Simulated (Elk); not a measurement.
# Zn: equation of state with PBE

Zn:

```
CELL_PARAMETERS angstrom
2.67000 0.00000 0.00000
-1.33500 2.31229 0.00000
0.00000 0.00000 4.96600
ATOMIC_POSITIONS crystal
Zn 0.66667 0.33333 0.75000
Zn 0.33333 0.66667 0.25000
```

```yaml
Program: Elk 11.2.3 (patched build)
Task: equation of state
Functional: PBE
Potentials_or_basis: APW+lo converged
rgkmax: 10
k_mesh: 11 × 11 × 6
Occupations: fermi-dirac, width 0.05 eV
Spin: no spin polarisation
Muffin-tin_radii: Zn 2.36 bohr
gmaxvr: 20
lmaxapw: 10
lmaxo: 8
nrmtscf: 1.5
nxlo: 2
lorbcnd: yes
nempty: 8
epspot: 1e-06
epsengy: 1e-05
maxscl: 120
tforce: yes
```

```json
{
 "Equilibrium volume": "15.18 Å³/atom",
 "Bulk modulus at fixed shape and positions": "74 GPa",
 "Pressure derivative of the bulk modulus": "5.2"
}
```

Energy against volume, from the lowest point:
```tsv
volume (Å³/atom)	energy (meV/atom)
14.410	9.84
14.716	3.22
15.023	0.07
15.330	0.00
15.636	2.61
15.943	7.65
16.249	14.75
```

All runs of the series together: 6.4 min on 4 threads of Arm Neoverse N1, with other jobs on the host.

Caveat: the cell was scaled at fixed shape and fractional positions, which overstates the stiffness of a crystal with free parameters, most of all of layers and chains.
